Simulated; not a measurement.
The system is ZrGeSe.

```
Zr Se Ge
1.0
     3.69000    0.00000    0.00000
     0.00000    3.69000    0.00000
     0.00000    0.00000    8.24000
Zr Se Ge
2 2 2
Direct
  0.50000 0.00000 0.73200
  0.00000 0.50000 0.26800
  0.50000 0.00000 0.38200
  0.00000 0.50000 0.61800
  0.50000 0.50000 0.00000
  0.00000 0.00000 0.00000
```

| Item | Value |
| --- | --- |
| Program | unnamed code |
| Task | relaxation of cell and atoms |
| Functional | r2SCAN |
| Potentials or basis | built-in PAW |
| Cutoff | 500 eV (not typed: the program's choice for these potentials) |
| k mesh | 7 × 7 × 4 |
| Occupations | fermi-dirac, width 0.05 eV |
| Spin | no spin polarisation |
| Hubbard terms | Zr d U = 8 eV |

At the start: volume 18.70 Å³/atom.

**Question.** Where does the relaxation end?

**Answer.** It ends after 8 steps and the volume is 21.09 Å³/atom (+12.8 %); space group P4/nmm (No. 129, to 0.05 Å).

The path:
```
step  energy change (eV)  largest force (eV/Å)  volume (Å³)
   1              0.0000                1.2365       112.20
   2             -0.5281                0.8399       128.70
   3             -0.5904                0.0708       127.50
   4             -0.5941                0.0202       126.56
   5             -0.5944                0.0055       126.49
   6             -0.5998                0.0049       126.49
   7             -0.5999                0.0028       126.56
   8             -0.5999                0.0028       126.56
```

Final structure:
```xyz
6
Lattice="3.8304 0.0000 0.0000 0.0000 3.8304 0.0000 0.0000 0.0000 8.6258" Properties=species:S:1:pos:R:3 pbc="T T T"
Zr    1.9152    0.0000    6.4441
Zr    0.0000    1.9152    2.1817
Se    1.9152    0.0000    3.2292
Se    0.0000    1.9152    5.3966
Ge    1.9152    1.9152    0.0000
Ge    0.0000    0.0000    0.0000
```

Caveat: the plane-wave basis is chosen anew once the cell has moved, so the energies of steps on either side of that aren't comparable; the PAW data sets come from PBE, with cores solved anew for the run's functional, which leaves a small shift of forces and pressure.

Cost: the r2SCAN+U cell relaxation behind this (6 atoms in its input) took 3.4 min (wall time) on 2 threads of Arm Neoverse V1, with a peak memory of 0.96 GiB. Command: `dft run input.yaml --threads 2 --pin off --max-ram 5632MiB --backend cpu --events-out ev --progress --plain --runs-dir out`. The host was shared, so the time is rough. The program was a development build.
